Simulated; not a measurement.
**MoP2: a faulty run and its cure**

Someone meant to compute MoP2 with PBE, plane waves and PAW and wrote this input.

```yaml
crystal:
  lattice:
    - [2.9889739802, -10.5795949852, 0.0]
    - [2.9889739802, 10.5795949852, 0.0]
    - [0.0, 0.0, 9.4380951364]
  atoms:
    - { symbol: Mo, position: [0.90647496, 0.09352504, 0.49906604] }
    - { symbol: Mo, position: [0.09352504, 0.90647496, 0.99906604] }
    - { symbol: P, position: [0.5691203, 0.4308797, 0.38022744] }
    - { symbol: P, position: [0.4308797, 0.5691203, 0.88022744] }
    - { symbol: P, position: [0.29964667, 0.70035333, 0.19570753] }
    - { symbol: P, position: [0.70035333, 0.29964667, 0.69570753] }
basis:
  ecutwfc: 420
kpoints:
  mp_grid: { grid: [4, 4, 2] }
hamiltonian:
  xc: pbe
scf:
  occupations: { method: gaussian, width: 0.1 }
  max_iter: 54
output:
  forces: true
  stress: true
  eigenvalues: true
```

Command:

```bash
dft run input.yaml --threads 1 --pin off --max-ram 2560MiB --backend cpu --events-out ev --progress --plain --runs-dir out
```

The program printed (HF is the Harris–Foulkes energy, dr2 the density residual in eV):

```text
Pseudopotential: Mo, paw, valence charge 14, recommended cutoff 420 eV (normal)
Pseudopotential: P, paw, valence charge 5, recommended cutoff 420 eV (normal)
Crystal: 6 atoms, lattice volume = 596.905 Å³
Basis set: ecut = 420 eV, 11677 PW (Γ), exchange–correlation on 150×150×128 points (8 copies of the dense FFT grid, shifted against one another)
Bands: 30, of which v1, the nominal top of the filled ones, is band 24 counted from 1 (23 counted from 0)
Symmetry: 4 space group operations
Space group: Cmc21 (ITA 36), of the structure as read, at distance tolerance 8.4e-5 Å
k-points: 14 of 32
Initial density: superposition of atomic densities, corrected by the library's trained network
SCF iter   1: HF=-12899.081549 eV  Δρ=1.03e-2  dr2=3.30e0
automatic band count: the SCF goes on with 36 bands, as 30 were too few: the levels above may hold too much charge
SCF iter   2: HF=-12899.056193 eV  Δρ=1.03e-2  dr2=1.92e0
SCF iter   3: HF=-12899.082674 eV  Δρ=1.27e-2  dr2=6.74e-1
SCF iter   4: HF=-12899.040638 eV  Δρ=4.24e-3  dr2=9.34e-2
   ...
SCF iter  14: HF=-12899.034697 eV  Δρ=2.00e-5  dr2=1.79e-6
SCF iter  15: HF=-12899.034697 eV  Δρ=1.36e-5  dr2=7.44e-7
SCF iter  16: F=-12899.034697 eV  HF=-12899.034697 eV  Δρ=2.86e-6  dr2=4.82e-8
SCF 1 converged in 16 iterations: F = -12899.034697 eV  dr2 = 4.82e-8
SCF converged after 16 iterations
Free energy (F): -12899.034697 eV
E sigma→0 (E₀):  -12898.866152 eV
Entropy (-TS):   -0.337090 eV (-56.182 meV/atom)
Fermi energy:    -2.127068 eV
--- Forces (eV/Å), atoms counted from 1 ---
  atom   1  Mo     0.00000000     0.00976075    -0.01956544
  atom   2  Mo     0.00000000    -0.00976075    -0.01956544
  atom   3  P      0.00000000    -0.02873572     0.23237951
  atom   4  P      0.00000000     0.02873572     0.23237951
  atom   5  P      0.00000000    -0.62617354    -0.21279997
  atom   6  P      0.00000000     0.62617354    -0.21279997
--- Stress (GPa, compression-positive) ---
       -2.576826       0.000000       0.000000
        0.000000      -3.260674       0.000000
        0.000000       0.000000      -3.179089
  P = ⅓ Tr σ = -3.0055 GPa (-30.055 kbar)
```

Task: The run converged, but its numbers aren't those of the intended crystal and state. Why?

Result: The fault is lattice vectors in bohr read as angstrom. Every length is 1.89 times too long, so the atoms are nearly free. The cure is the vectors in angstrom.

Mended input, as a difference (which also takes the mesh and iteration limit of the reference run):

```diff
 crystal:
   lattice:
-    - [2.9889739802, -10.5795949852, 0.0]
-    - [2.9889739802, 10.5795949852, 0.0]
-    - [0.0, 0.0, 9.4380951364]
+    - [1.5816962839, -5.5984783355, 0.0]
+    - [1.5816962839, 5.5984783355, 0.0]
+    - [0.0, 0.0, 4.99442287]
 kpoints:
-  mp_grid: { grid: [4, 4, 2] }
+  mp_grid: { grid: [12, 12, 8] }
 scf:
-  max_iter: 54
```

The mended run converges, with no gap, a pressure of 1.33 GPa. The faulty run's energy lay 6.53 eV per atom higher.

Time of the mended run: 51 s on 1 thread of Intel(R) Xeon(R) Processor @ 2.70GHz, on a shared host, peak memory 0.68 GiB.